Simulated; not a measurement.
# YAlSi at several levels of theory

One geometry, relaxed with PBE, and single points on it; plane waves with PAW potentials, scalar-relativistic unless the row names spin-orbit coupling. No spin polarisation. Meshes are on the primitive cell of 6 atoms. Gaps are the least over mesh and band path; pressure is positive in compression. Smearing is Gaussian, 0.10 eV.

```xyz
6
Lattice="2.0023 -5.1577 0.0000 2.0023 5.1577 0.0000 0.0000 0.0000 5.7232" Properties=species:S:1:pos:R:3 pbc="T T T"
Y     2.0023   -2.0102    4.2924
Y     2.0023    2.0102    1.4308
Al    0.0000    0.0000    2.8616
Al    0.0000    0.0000    0.0000
Si    2.0023    1.0198    4.2924
Si    2.0023   -1.0198    1.4308
```

| level | cutoff (eV) | k mesh | gap (eV) | pressure (GPa) | rough cost with bands (core-min) |
| --- | --- | --- | --- | --- | --- |
| PBE | 420 | 10×10×6 | 0 | 0.0 | 2.3 |

**Question.** What do r2SCAN, PBE with spin-orbit coupling, PBEsol give on the same cell?

**Answer.**
| level | cutoff (eV) | k mesh | gap (eV) | pressure (GPa) | rough cost with bands (core-min) |
| --- | --- | --- | --- | --- | --- |
| r2SCAN | 500 | 10×10×6 | 0 | -0.5 | 3 |
| PBE with spin-orbit coupling | 420 | 10×10×6 | 0 | 0.0 | 3 |
| PBEsol | 420 | 10×10×6 | 0 | -2.5 | 2.3 |

Hardware used for the timed runs behind this: one thread of Intel Xeon Platinum 8124M (Skylake/Cascade Lake). The hosts were shared with other jobs. The program was a development build.
